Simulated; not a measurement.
Space group Fm-3m (No. 225). a = 6.235 Å, b = 6.235 Å, c = 6.235 Å, α = 90.00°, β = 90.00°, γ = 90.00°
```json
{"atom": "Ag", "site": "8c", "symmetry": "-43m", "x": "0.2500", "y": "0.2500", "z": "0.7500"}
{"atom": "S", "site": "4a", "symmetry": "m-3m", "x": "0.0000", "y": "0.0000", "z": "0.0000"}
```

Equation of state of this Ag₂S structure (not necessarily the ground state), with shape and atoms relaxed at each volume where symmetry leaves them free. It has no gap at any of these volumes. These are results of an electronic-structure code, DFT PBE, scalar-relativistic, plane waves, PAW, not measurements.

Settings: cutoff 420 eV, Γ-centred mesh 12×12×12 on the computed 3-atom cell, Gaussian smearing of 0.10 eV; no spin polarisation.

```tsv
V (Å³/atom)	E − E(largest V) (meV/atom)	P (GPa)
17.779	42.82	11.47
18.385	6.69	7.75
18.991	-16.61	4.67
19.597	-29.30	2.12
20.203	-33.18	0.00
20.809	-29.76	-1.76
21.416	-20.28	-3.21
22.224	0.00	-4.77
```

Question: Fit a third-order Birch–Murnaghan equation to E(V).

Answer: V0 = 20.20 Å³/atom, B0 = 64 GPa, B0' = 5.2.

This fluorite-type form isn't the usual stable structure of the compound.

Cost: 8 runs of about 1.1 core-minutes in all, on Arm Neoverse V1 (shared hosts).